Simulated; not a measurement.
The system is AlAs.

```
CELL_PARAMETERS angstrom
0.00000 2.64846 2.64846
2.64846 0.00000 2.64846
2.64846 2.64846 0.00000
ATOMIC_POSITIONS crystal
As 0.00000 0.00000 0.00000
Al 0.50000 0.50000 0.50000
```

Measurements of this composition are mostly on another form, of space group No. 216.

| Quantity | Value |
| --- | --- |
| Program | unnamed code |
| Task | relaxation of cell and atoms |
| Functional | PBEsol0 |
| Potentials or basis | built-in PAW |
| Cutoff | 420 eV (not typed: the program's choice for these potentials) |
| k mesh | 5 × 5 × 5 |
| Occupations | fermi-dirac, width 0.05 eV |
| Spin | no spin polarisation |

At the start: volume 18.58 Å³/atom.

Q: Where does the relaxation end?

A: It ends after 4 steps and the volume is 17.92 Å³/atom (-3.6 %); space group Fm-3m (No. 225, to 0.05 Å).

The path:
```csv
step,energy change (eV),largest force (eV/Å),volume (Å³)
1,0.0000,0.0000,37.15
2,-0.0136,0.0000,35.53
3,-0.0143,0.0000,35.83
4,-0.0140,0.0000,35.83
```

Final structure:
```
As Al
1.0
     0.00000    2.61673    2.61673
     2.61673    0.00000    2.61673
     2.61673    2.61673    0.00000
As Al
1 1
Direct
  0.00000 0.00000 0.00000
  0.50000 0.50000 0.50000
```

Caveat: the k mesh is coarse (spacing up to 0.41 Å⁻¹), so the values aren't converged, least of all with exact exchange; the plane-wave basis is chosen anew once the cell has moved, so the energies of steps on either side of that aren't comparable; the PAW data sets come from PBE, with cores solved anew for the run's functional, which leaves a small shift of forces and pressure.

Run time: the PBEsol0 cell relaxation behind this (2 atoms in its input) needed 34 s (wall time) on one NVIDIA H100 GPU, with 2 threads of AMD EPYC 7R13 (Zen 3). The host was shared, so the time is rough. The program was a development build.
